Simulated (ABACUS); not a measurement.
# FeSi2 (Linzhiite) (P4/mmm) in ABACUS: a series of runs

The runs below take FeSi2 (Linzhiite) through single point, relaxation of cell and atoms, with rSCAN, r2SCAN.

Program: ABACUS 3.10.1. These are calculated values, not measurements. Logs are shortened: lines on timing, memory, paths and dates and some standing lists are left out, and cuts for length are marked.

### 1 Starting point

The structure is tetragonal, space group P4/mmm (No. 123). The conventional cell has a = 2.684 Å, b = 2.684 Å, c = 5.128 Å, α = 90.00°, β = 90.00°, γ = 90.00°. Around Fe (site symmetry 4/mmm) lie 8 Si at 2.35 Å and 4 Fe at 2.68 Å. Si (site symmetry 4mm) has 4 Fe at 2.35 Å and 5 Si at 2.36 to 2.68 Å as nearest neighbours.

### 2 Single point, rSCAN, collinear spin, ferromagnetic start

Input file INPUT:

```
INPUT_PARAMETERS
suffix              FeSi2
calculation         scf
basis_type          pw
pseudo_dir          ./
symmetry            1
dft_functional      MGGA_X_RSCAN+MGGA_C_RSCAN
ecutwfc             104
pseudo_rcut         10
nspin               2
nbands              24
ks_solver           dav
smearing_method     fd
smearing_sigma      0.00367493
scf_thr             1e-08
scf_nmax            100
mixing_type         broyden
mixing_beta         0.4
cal_force           1
cal_stress          1
mixing_tau          1
out_chg             1
kpar                4
```

Input file STRU:

```
ATOMIC_SPECIES
Fe 55.8450 Fe_ONCV_PBE-1.2.upf
Si 28.0850 Si_ONCV_PBE-1.2.upf

LATTICE_CONSTANT
1.8897261246

LATTICE_VECTORS
2.6840000000 0.0000000000 0.0000000000
0.0000000000 2.6840000000 0.0000000000
0.0000000000 0.0000000000 5.1280000000

ATOMIC_POSITIONS
Direct

Fe
0.0
1
0.0000000000 0.0000000000 0.0000000000 1 1 1 mag 3

Si
0.0
2
0.5000000000 0.5000000000 0.7300000000 1 1 1 mag 0
0.5000000000 0.5000000000 0.2700000000 1 1 1 mag 0
```

Input file KPT:

```
K_POINTS
0
Gamma
6 6 3 0 0 0
```

Potentials or basis: SG15 ONCV 1.2 PBE, plane waves.

Run with:

```bash
OMP_NUM_THREADS=1 mpirun -np 4 abacus > log
```

running log:

```text
ABACUS v3.10.1

               Atomic-orbital Based Ab-initio Computation at UStc

 ------------------------------------------------------------------------------------

 READING GENERAL INFORMATION
                           global_out_dir = OUT.FeSi2/
                           global_in_card = INPUT
                               pseudo_dir = ./
                              orbital_dir =
                                    DSIZE = 4
                                    GSIZE = 1

 READING UNITCELL INFORMATION
                                    ntype = 2
                  lattice constant (Bohr) = 1.88973
              lattice constant (Angstrom) = 1

 READING ATOM TYPE 1
                               atom label = Fe
                      L=0, number of zeta = 1
                      L=1, number of zeta = 1
                      L=2, number of zeta = 1
             number of atom for this type = 1
               magnetization of element 1 = 3

 READING ATOM TYPE 2
                               atom label = Si
                      L=0, number of zeta = 1
                      L=1, number of zeta = 1
                      L=2, number of zeta = 1
             number of atom for this type = 2
               magnetization of element 2 = 0

                        TOTAL ATOM NUMBER = 3
DIRECT COORDINATES
    atom                   x                   y                   z     mag                  vx                  vy                  vz
taud_Fe1            0.0000000000        0.0000000000        0.0000000000  3.0000        0.0000000000        0.0000000000        0.0000000000
taud_Si1            0.5000000000        0.5000000000        0.7300000000  0.0000        0.0000000000        0.0000000000        0.0000000000
taud_Si2            0.5000000000        0.5000000000        0.2700000000  0.0000        0.0000000000        0.0000000000        0.0000000000

                          Volume (Bohr^3) = 249.293
                             Volume (A^3) = 36.9413

 Lattice vectors: (Cartesian coordinate: in unit of a_0)
               +2.684                  +0                  +0
                   +0              +2.684                  +0
                   +0                  +0              +5.128
 Reciprocal vectors: (Cartesian coordinate: in unit of 2 pi/a_0)
            +0.372578                  -0                  +0
                   -0           +0.372578                  -0
                   +0                  -0           +0.195008
 The esolver type has been set to : ksdft_pw

                PAO radial cut off (Bohr) = 10

 Read in pseudopotential file is Fe_ONCV_PBE-1.2.upf
                     pseudopotential type = NC
          exchange-correlation functional = PBE
                 nonlocal core correction = 0
                        valence electrons = 16
                                     lmax = 2
                           number of zeta = 0
                     number of projectors = 6
                           L of projector = 0
                           L of projector = 0
                           L of projector = 1
                           L of projector = 1
                           L of projector = 2
                           L of projector = 2
 XC functional updated to : MGGA_X_RSCAN+MGGA_C_RSCAN
          exchange-correlation functional = MGGA_X_RSCAN+MGGA_C_RSCAN
                PAO radial cut off (Bohr) = 10

 Read in pseudopotential file is Si_ONCV_PBE-1.2.upf
                     pseudopotential type = NC
          exchange-correlation functional = PBE
                 nonlocal core correction = 0
                        valence electrons = 4
                                     lmax = 1
                           number of zeta = 0
                     number of projectors = 4
                           L of projector = 0
                           L of projector = 0
                           L of projector = 1
                           L of projector = 1
 XC functional updated to : MGGA_X_RSCAN+MGGA_C_RSCAN
          exchange-correlation functional = MGGA_X_RSCAN+MGGA_C_RSCAN
     initial pseudo atomic orbital number = 0
 The readin total magnetization is 3

 SETUP THE ELECTRONS NUMBER
            electron number of element Fe = 16
      total electron number of element Fe = 16
            electron number of element Si = 4
      total electron number of element Si = 8
            AUTOSET number of electrons:  = 24
                           occupied bands = 12
                                   NBANDS = 24
                                   NLOCAL = 27

%%%%%%%%%%%%%%%%%%%%%%%%%%%%%%%%%%%%%%%%%%%%%%%%%%%%%%%%%%%%%%%%%%%%%%%%%%%%%%%%%%%%%%%%%%%%%%%%%%%%%%%%%%
 Warning: the number of valence electrons in pseudopotential > 8 for Fe: [Ar] 3d6 4s2
 Pseudopotentials with additional electrons can yield (more) accurate outcomes, but may be less efficient.
 If you're confident that your chosen pseudopotential is appropriate, you can safely ignore this warning.
%%%%%%%%%%%%%%%%%%%%%%%%%%%%%%%%%%%%%%%%%%%%%%%%%%%%%%%%%%%%%%%%%%%%%%%%%%%%%%%%%%%%%%%%%%%%%%%%%%%%%%%%%%

 SETUP THE PLANE WAVE BASIS
 energy cutoff for charge/potential (unit:Ry) = 416
            fft grid for charge/potential = [ 36, 36, 64 ]
                        fft grid division = [ 1, 1, 1 ]
[... 47 lines left out ...]
                       LATTICE CONSTANT A = 2.684
                                C/A RATIO = 1.91058
Original cell was already a primitive cell.
                        ROTATION MATRICES = 16
              PURE POINT GROUP OPERATIONS = 16
                   SPACE GROUP OPERATIONS = 16
                              POINT GROUP = D_4h
               POINT GROUP IN SPACE GROUP = D_4h

 SETUP K-POINTS
                                    nspin = 2
                   Input type of k points = Monkhorst-Pack(Gamma)
                                   nkstot = 108
                       right hand lattice = 1
(for reciprocal lattice: )
                             BRAVAIS TYPE = 5
                     BRAVAIS LATTICE NAME = 05. Tetrogonal P (simple)
                                    ibrav = 5
                       right hand lattice = 1
(for k-lattice: )
                             BRAVAIS TYPE = 5
                     BRAVAIS LATTICE NAME = 05. Tetrogonal P (simple)
                                    ibrav = 5
                       right hand lattice = 1
                        ROTATION MATRICES = 16
                               nkstot_ibz = 20
K-POINTS REDUCTION ACCORDING TO SYMMETRY
     IBZ    DIRECT_X    DIRECT_Y    DIRECT_Z  WEIGHT  ibz2bz
       1  0.00000000  0.00000000  0.00000000  0.0093       0
       2  0.16666667  0.00000000  0.00000000  0.0370       1
       3  0.33333333  0.00000000  0.00000000  0.0370       2
       4  0.50000000  0.00000000  0.00000000  0.0185       3
       5  0.16666667  0.16666667  0.00000000  0.0370       7
       6  0.33333333  0.16666667  0.00000000  0.0741       8
[... 12 lines left out ...]
      19  0.50000000  0.33333333  0.33333333  0.0741      51
      20  0.50000000  0.50000000  0.33333333  0.0185      57

                               nkstot now = 20
[... K-POINTS DIRECT COORDINATES: 20 rows ...]

           k-point number in this process = 5
       minimum distributed K point number = 5
[... stars of the k points ...]
                             nks(nspin=2) = 10
                          nkstot(nspin=2) = 40

[... K-POINTS CARTESIAN COORDINATES: 10 rows ...]

[... K-POINTS DIRECT COORDINATES: 10 rows ...]

 SETUP PLANE WAVES FOR WAVE FUNCTIONS
     energy cutoff for wavefunc (unit:Ry) = 104
              fft grid for wave functions = [ 36, 36, 64 ]
                    number of plane waves = 5345
                         number of sticks = 241

 PARALLEL PW FOR WAVE FUNCTIONS
     PROC   COLUMNS(POT)             PW
        1            241           5345
 --------------- sum -------------------
        1            241           5345

 SETUP NONLOCAL PSEUDOPOTENTIALS IN PLANE WAVE BASIS
 Fe non-local projectors:
 projector 1 L=0
 projector 2 L=0
 projector 3 L=1
 projector 4 L=1
 projector 5 L=2
 projector 6 L=2
 Si non-local projectors:
 projector 1 L=0
 projector 2 L=0
 projector 3 L=1
 projector 4 L=1
      TOTAL NUMBER OF NONLOCAL PROJECTORS = 34

 Init Non-Local PseudoPotential table :
 Init Non-Local-Pseudopotential done.

                                     npwx = 4491

 -------------------------------------------
 SELF-CONSISTENT
 -------------------------------------------
                                 init_chg = atomic

 PW ALGORITHM --------------- ION=   1  ELEC=   1--------------------------------

          total magnetism (Bohr mag/cell) = 1.2429
       absolute magnetism (Bohr mag/cell) = 1.64024
                        nelec for spin up = 12.6215
                      nelec for spin down = 11.3785
[... 193 lines left out ...]
 Density error is 3.87575392518e-09
                          Error Threshold = 6.37025061237e-11
----------------------------------------------------------
     Energy           Rydberg                 eV
----------------------------------------------------------
 E_KohnSham     -252.6069728844      -3436.8941857587
 E_KS(sigma->0) -252.6066192957      -3436.8893749382
 E_Harris       -252.6076451462      -3436.9033323499
 E_band         -18.0588646161       -245.7034581900
 E_one_elec     -190.5088164073      -2592.0054223758
 E_Hartree      107.0282213944       1456.1936577692
 E_xc           -30.3525712324       -412.9679177115
 E_Ewald        -138.7730994617      -1888.1048817996
 E_entropy(-TS) -0.0007071773        -0.0096216410
 E_descf        0.0000000000         0.0000000000
 E_exx          0.0000000000         0.0000000000
 E_Fermi        1.0551687570         14.3563074471
----------------------------------------------------------

 charge density convergence is achieved
 final etot is -3436.8941858 eV
 EFERMI = 14.356307447 eV

 STATE ENERGY(eV) AND OCCUPATIONS    NSPIN == 2
SPIN UP :
 1/5 kpoint (Cartesian) = 0.0000 0.0000 0.0000 (4491 pws)
       1       -76.1424     0.00925926
       2       -41.2417     0.00925926
       3       -41.2417     0.00925926
       4       -41.0053     0.00925926
       5      -0.300674     0.00925926
       6        4.66739     0.00925926
[... 120 lines left out ...]
      23        30.5148        0.00000
      24        31.9794        0.00000

SPIN DOWN :
 1/5 kpoint (Cartesian) = 0.0000 0.0000 0.0000 (4491 pws)
       1       -75.8603     0.00925926
       2       -40.7726     0.00925926
       3       -40.7726     0.00925926
       4       -40.7160     0.00925926
       5      -0.336822     0.00925926
       6        4.62319     0.00925926
[... 16 lines left out ...]
      23        29.5848        0.00000
      24        31.5119        0.00000

[... levels at 4 further k points ...]

------------------------------------------------------------------------------------------
 TOTAL-FORCE (eV/Angstrom)
------------------------------------------------------------------------------------------
                       Fe1         0.0000000000         0.0000000000         0.0000000000
                       Si1         0.0000000000         0.0000000000        -0.1992693480
                       Si2         0.0000000000         0.0000000000         0.1992693480
------------------------------------------------------------------------------------------

----------------------------------------------------------------
 TOTAL-STRESS (KBAR)
----------------------------------------------------------------
        11.4466320201         0.0000000000         0.0000000000
         0.0000000000        11.4466320201         0.0000000000
         0.0000000000         0.0000000000       -20.7498472780
----------------------------------------------------------------
 TOTAL-PRESSURE: 0.714472 KBAR

 --------------------------------------------
 !FINAL_ETOT_IS -3436.8941857586692095 eV
 --------------------------------------------
```

Wall time 45 s (4 MPI ranks of AMD EPYC 9R45 (Zen 5), shared host); peak memory 0.6 GiB.

What came out:

- Free energy: -3436.8942 eV
- Pressure: 0.1 GPa
- Largest force: 0.199 eV/Å
- Band gap on the k mesh: none (metal or under the smearing width)
- Net moment: 0.20 μB per cell
- Absolute moment: 0.33 μB per cell

Forces on the atoms (eV/Å):
```
Fe   0.000  0.000  0.000
Si   0.000  0.000 -0.199
Si   0.000  0.000  0.199
```

Stress tensor (GPa, compression positive):
```
 1.14  0.00  0.00
 0.00  1.14  0.00
 0.00  0.00 -2.07
```

Caveat: the k mesh is coarse (spacing up to 0.41 Å⁻¹), so the values aren't converged; the potentials were made for another functional, which shifts forces and pressure.

### 3 Single point, r2SCAN, collinear spin, ferromagnetic start

Changes to INPUT since step 2:

```diff
@@ -6,3 +6,3 @@
 symmetry            1
-dft_functional      MGGA_X_RSCAN+MGGA_C_RSCAN
+dft_functional      MGGA_X_R2SCAN+MGGA_C_R2SCAN
 ecutwfc             104
@@ -22,2 +22,3 @@
 out_chg             1
-kpar                4
+out_pot             2
+out_elf             1
```

STRU is that of step 2.

KPT is that of step 2.

Potentials or basis: SG15 ONCV 1.2 PBE, plane waves.

Run with:

```bash
OMP_NUM_THREADS=1 mpirun -np 4 abacus > log
```

Run time: 90 s. Hardware: 4 MPI ranks of AMD EPYC 7R43 (Zen 3), shared host; peak memory 0.36 GiB.

It converged, with:

```
Free energy            : -3435.4581 eV
Pressure               : 0.2 GPa
Largest force          : 0.155 eV/Å
Band gap on the k mesh : none (metal or under the smearing width)
Net moment             : 0.20 μB per cell
Absolute moment        : 0.33 μB per cell
```

Forces on the atoms (eV/Å):
```
Fe   0.000  0.000  0.000
Si   0.000  0.000 -0.155
Si   0.000  0.000  0.155
```

Stress tensor (GPa, compression positive):
```
 1.35  0.00  0.00
 0.00  1.35  0.00
 0.00  0.00 -2.02
```

Levels at points of the mesh, in eV from the Fermi level:
Spin up:
```csv
k point,band 8,band 9,band 10,band 11,band 12,band 13,band 14,band 15,band 16,band 17
"(0.00, 0.00, 0.00)",-3.87,-1.78,-1.63,-1.63,-0.77,4.94,4.94,6.94,7.68,8.49
"(0.50, 0.00, 0.00)",-4.69,-4.03,-3.34,-2.26,-1.21,0.02,1.48,2.52,8.47,9.21
"(0.50, 0.50, 0.00)",-4.65,-4.65,-3.42,-2.34,-0.06,0.61,2.85,3.30,3.30,3.64
```
Spin down:
| k point | band 10 | band 11 | band 12 | band 13 | band 14 | band 15 |
| --- | --- | --- | --- | --- | --- | --- |
| (0.00, 0.00, 0.00) | -1.40 | -1.40 | -0.60 | 4.91 | 4.91 | 6.92 |
| (0.50, 0.00, 0.00) | -2.97 | -2.13 | -0.96 | 0.58 | 1.68 | 2.82 |
| (0.50, 0.50, 0.00) | -3.41 | -2.11 | 0.57 | 0.82 | 3.07 | 3.31 |

Caveat: the k mesh is coarse (spacing up to 0.41 Å⁻¹), so the values aren't converged; the potentials were made for another functional, which shifts forces and pressure.

(Continued in part 2 of 2.)
